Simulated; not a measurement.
**Calculated ¹⁷O NMR of the central transition for RbBePO4**

Cell: a Materials Project structure (computed, not necessarily an observed phase), atoms as given.

```cif
data_RbBePO4
_symmetry_space_group_name_H-M 'Pna2_1'
_symmetry_Int_Tables_number 33
_cell_length_a 8.6500
_cell_length_b 8.7391
_cell_length_c 5.0625
_cell_angle_alpha 90.000
_cell_angle_beta 90.000
_cell_angle_gamma 90.000
loop_
_atom_site_label
_atom_site_type_symbol
_atom_site_symmetry_multiplicity
_atom_site_Wyckoff_symbol
_atom_site_fract_x
_atom_site_fract_y
_atom_site_fract_z
Rb Rb 4 a 0.9995 0.2921 0.5052
Be Be 4 a 0.3223 0.4071 0.0008
P P 4 a 0.1863 0.0803 0.9998
O13 O 4 a 0.2609 0.4588 0.2939
O17 O 4 a 0.0101 0.0977 0.9961
O21 O 4 a 0.2429 0.0283 0.2769
O25 O 4 a 0.2391 0.7353 0.4287
```

One atom of each set is listed.

All values are calculated (DFT, r2SCAN, plane waves and PAW, scalar-relativistic, 500 eV cutoff, Γ-centred 3×3×5 k-points, Fermi–Dirac smearing 0.02 eV), not measured.

¹⁷O has I = 5/2 and Q = -25.58 mb (Pyykkö 2018); at 18.8 T its Larmor frequency is ν₀ = 108.6 MHz. Only the quadrupole interaction is simulated: positions count from each site's isotropic chemical shift, and J coupling is left out, as are shift anisotropy and dipolar coupling, which fast spinning averages.

Task: Give C_Q, η, the quadrupolar product P_Q = |C_Q|(1 + η²/3)^½, the second-order isotropic shift and the breadth of the pattern (fast magic-angle spinning) for each O site.

Result: 

| site | first shell | C_Q (MHz) | η | P_Q (MHz) | δ_QIS (ppm) | breadth (kHz) |
| --- | --- | --- | --- | --- | --- | --- |
| O13 | 1 P at 1.56 Å, 1 Be at 1.64 Å, angle 134°; also 2 Rb at 2.89–3.20 Å | -6.11 | 0.13 | 6.13 | -19.1 | 4.62 |
| O17 | 1 P at 1.53 Å, 1 Be at 1.63 Å, angle 173°; also 2 Rb at 3.01–3.09 Å | -6.51 | 0.02 | 6.51 | -21.6 | 5.06 |
| O21 | 1 P at 1.55 Å, 1 Be at 1.65 Å, angle 134°; also 3 Rb at 2.95–3.33 Å | -6.05 | 0.15 | 6.07 | -18.8 | 4.56 |
| O25 | 1 P at 1.54 Å, 1 Be at 1.63 Å, angle 153°; also 2 Rb at 2.99–3.16 Å | -6.41 | 0.10 | 6.42 | -21.0 | 5.03 |

δ_QIS = −(ν_Q²/30ν₀²)[I(I+1) − 3/4](1 + η²/3) × 10⁶ ppm with ν_Q = 3|C_Q|/[2I(2I−1)]; it falls as 1/B₀² in ppm, and the breadth as 1/B₀ in kHz.

At O17 V_zz points along the line of its two bonds (within 3°). At O25 V_zz runs parallel to the line that joins its two neighbours (within 10°).

The largest force is 0.4 eV/Å, so the atoms aren't at the calculated equilibrium and relaxing them would move these values.

A run of the calculation behind this (28 atoms in its input) took 1.7 min of wall time on one thread of Intel Xeon Platinum 8375C (Ice Lake), with a peak memory of 1.4 GiB. Command: `dft run input.yaml --threads 1 --pin off --max-ram 2560MiB --backend cpu --events-out ev --progress --plain --runs-dir out`. The host was shared, so the time is rough. The program was a development build.
